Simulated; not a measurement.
## Li4Ca2MgSi2N6, one structure, two calculations

Cell: a Materials Project structure (computed, not necessarily an observed phase).

Space group C2/m (No. 12); a = 5.9285, b = 9.8262, c = 5.6435 Å, β = 94.94°.

```csv
site,Wyckoff,site symmetry,x,y,z
Li,8j,1,0.6611,0.3290,0.6247
Ca,4g,2,0.5000,0.8220,0.0000
Mg,2a,2/m,0.0000,0.0000,0.0000
Si,4i,m,0.3217,0.0000,0.3670
N10,4i,m,0.6221,0.0000,0.3131
N12,8j,1,0.1780,0.8554,0.2521
```

One atom of each set is listed; the run and its k-mesh use a cell of 15 atoms with edges of 5.74, 5.74, 5.64 Å.

First run. Method: Kohn–Sham DFT, PBE, plane waves and PAW, scalar-relativistic, 420 eV cutoff, Γ-centred 6×6×5 k-points, Fermi–Dirac smearing 0.02 eV.

```tsv
site	V_zz (10²¹ V/m²)	η
Li	0.12	0.48
Ca	-1.43	0.32
Mg	4.28	0.18
Si	2.67	0.41
N10	-2.60	0.74
N12	-1.04	0.62
```

Second run. The same atoms and settings, except that the gradients are read without the response of the frozen cores to their surroundings (frozen_core: stored), which the first run includes.

Task: Given the first result, estimate the second.

Result: 

```json
{"site": "Li", "V_zz": "0.12", "η": "0.49", "change of V_zz": "0.00"}
{"site": "Ca", "V_zz": "-1.42", "η": "0.32", "change of V_zz": "+0.01"}
{"site": "Mg", "V_zz": "4.32", "η": "0.18", "change of V_zz": "+0.04"}
{"site": "Si", "V_zz": "2.43", "η": "0.40", "change of V_zz": "-0.24"}
{"site": "N10", "V_zz": "-2.70", "η": "0.73", "change of V_zz": "-0.10"}
{"site": "N12", "V_zz": "-1.09", "η": "0.66", "change of V_zz": "-0.05"}
```

The largest change of V_zz is on Si, from 2.67 to 2.43. In per cent, |V_zz| changes by -1 on Ca, +1 on Mg, -9 on Si, +4 on N (all sites that start above 0.5).

For the first run: With these PAW files V_zz is typically within 2 to 3 % of all-electron values, but misses above 10 % occur on Li.

Cost: of two timed runs behind this (inputs of 15 atoms), the shorter took 37 s of wall time and the longer 40 s, on one thread of Arm Neoverse V2. Launch command: `dft run input.yaml --threads 1 --pin off --max-ram 2560MiB --backend cpu --events-out ev --progress --plain --runs-dir out`. The hosts were shared with other jobs. The program was a development build.
